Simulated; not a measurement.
## Calculated with an electronic-structure code: RuSe₂, relaxation

Launch command:

```bash
dft run input.yaml --threads 2 --pin off --max-ram 2560MiB --backend cpu --events-out ev --progress --plain --runs-dir out
```

input.yaml:

```yaml
crystal:
  lattice:
    - [6.012529, 0.0, 0.0]
    - [0.0, 6.012529, 0.0]
    - [0.0, 0.0, 6.012529]
  atoms:
    - { symbol: Ru, position: [0.0, 0.0, 0.0] }
    - { symbol: Ru, position: [0.5, 0.0, 0.5] }
    - { symbol: Ru, position: [0.5, 0.5, 0.0] }
    - { symbol: Ru, position: [0.0, 0.5, 0.5] }
    - { symbol: Se, position: [0.38, 0.38, 0.38] }
    - { symbol: Se, position: [0.12, 0.62, 0.88] }
    - { symbol: Se, position: [0.88, 0.12, 0.62] }
    - { symbol: Se, position: [0.62, 0.88, 0.12] }
    - { symbol: Se, position: [0.62, 0.62, 0.62] }
    - { symbol: Se, position: [0.88, 0.38, 0.12] }
    - { symbol: Se, position: [0.12, 0.88, 0.38] }
    - { symbol: Se, position: [0.38, 0.12, 0.88] }
  symmetry: { tolerance: 0.0003 }
kpoints:
  mp_grid: { grid: [4, 4, 4], shift: [0, 0, 0] }
magnetization:
  spin_polarized: false
scf:
  occupations: { method: fermi_dirac }
  lower_state_search: "off"
hamiltonian:
  pseudopotentials: { kind: paw }
  xc: pbe
basis:
  ecutwfc: 420
  fft_grid_basis: typed
relax:
  max_steps: 40
  cell: { p_target: 0.0 }
  f_tol: 0.03
output:
  forces: true
  stress: true
  eigenvalues: true
  bader: true
  populations: true
  elf: true
  write_potential: true
  volumetric_format: npy
  dos:
    e_range: [-12, 8]
    de: 0.05
    projected: { site_lists: { Ru: [Ru], Se: [Se] } }
checkpoint:
  read: saved_state
```

Origin of the cell: a database entry, scaled a little.

The smearing width isn't typed, so it takes its default of 0.1 eV.

The saved state is a converged single point of the same cell.

Steps («new basis» is an SCF on plane waves selected anew at the same cell):

```
step  ΔF (meV/atom)  max force component (eV/Å)  P (GPa)  volume (Å³)  SCF iterations   step was
   1            0.0                       0.080    -0.98       217.36               6   accepted
   2           -0.8                       0.003     0.66       214.74               6   accepted
   3           -0.9                       0.001    -0.02       215.78               6   accepted
   4           -0.9                       0.001    -0.02       215.78               8  new basis
```

Step 1, with forces in eV/Å:

```xyz
12
Lattice="6.013 0.000 0.000 0.000 6.013 0.000 0.000 0.000 6.013" Properties=species:S:1:pos:R:3:forces:R:3 pbc="T T T" step=1
Ru    0.000    0.000    0.000    0.000    0.000    0.000
Ru    3.006    0.000    3.006    0.000    0.000    0.000
Ru    3.006    3.006    0.000    0.000    0.000    0.000
Ru    0.000    3.006    3.006    0.000    0.000    0.000
Se    2.285    2.285    2.285   -0.080   -0.080   -0.080
Se    0.722    3.728    5.291    0.080    0.080   -0.080
Se    5.291    0.722    3.728   -0.080    0.080    0.080
Se    3.728    5.291    0.722    0.080   -0.080    0.080
Se    3.728    3.728    3.728    0.080    0.080    0.080
Se    5.291    2.285    0.722   -0.080   -0.080    0.080
Se    0.722    5.291    2.285    0.080   -0.080   -0.080
Se    2.285    0.722    5.291   -0.080    0.080   -0.080
```

Step 2, with forces in eV/Å:

```xyz
12
Lattice="5.988 0.000 0.000 0.000 5.988 0.000 0.000 0.000 5.988" Properties=species:S:1:pos:R:3:forces:R:3 pbc="T T T" step=2
Ru    0.000    0.000    0.000    0.000    0.000    0.000
Ru    2.994    0.000    2.994    0.000    0.000    0.000
Ru    2.994    2.994    0.000    0.000    0.000    0.000
Ru    0.000    2.994    2.994    0.000    0.000    0.000
Se    2.269    2.269    2.269    0.003    0.003    0.003
Se    0.725    3.719    5.263   -0.003   -0.003    0.003
Se    5.263    0.725    3.719    0.003   -0.003   -0.003
Se    3.719    5.263    0.725   -0.003    0.003   -0.003
Se    3.719    3.719    3.719   -0.003   -0.003   -0.003
Se    5.263    2.269    0.725    0.003    0.003   -0.003
Se    0.725    5.263    2.269   -0.003    0.003    0.003
Se    2.269    0.725    5.263    0.003   -0.003    0.003
```

Step 4, with forces in eV/Å:

```xyz
12
Lattice="5.998 0.000 0.000 0.000 5.998 0.000 0.000 0.000 5.998" Properties=species:S:1:pos:R:3:forces:R:3 pbc="T T T" step=4
Ru    0.000    0.000    0.000    0.000    0.000    0.000
Ru    2.999    0.000    2.999    0.000    0.000    0.000
Ru    2.999    2.999    0.000    0.000    0.000    0.000
Ru    0.000    2.999    2.999    0.000    0.000    0.000
Se    2.273    2.273    2.273    0.001    0.001    0.001
Se    0.726    3.725    5.272   -0.001   -0.001    0.001
Se    5.272    0.726    3.725    0.001   -0.001   -0.001
Se    3.725    5.272    0.726   -0.001    0.001   -0.001
Se    3.725    3.725    3.725   -0.001   -0.001   -0.001
Se    5.272    2.273    0.726    0.001    0.001   -0.001
Se    0.726    5.272    2.273   -0.001    0.001    0.001
Se    2.273    0.726    5.272    0.001   -0.001    0.001
```

- Free energy lowered by: 0.9 meV/atom
- Volume change: -0.72 %
- Final pressure: -0.02 GPa
- Relaxation steps listed: 4
- Formation energy (elements under the same functional, gases as molecules, uncorrected): -0.415 eV/atom

Caveats: no moments, though an odd count or open d shells may carry them; the relaxation held the start's symmetry, so the end may be a saddle point.

Time: 2.8 min on 2 threads of Arm Neoverse N1, with other jobs on the host, peak memory 0.72 GiB, from a saved density.
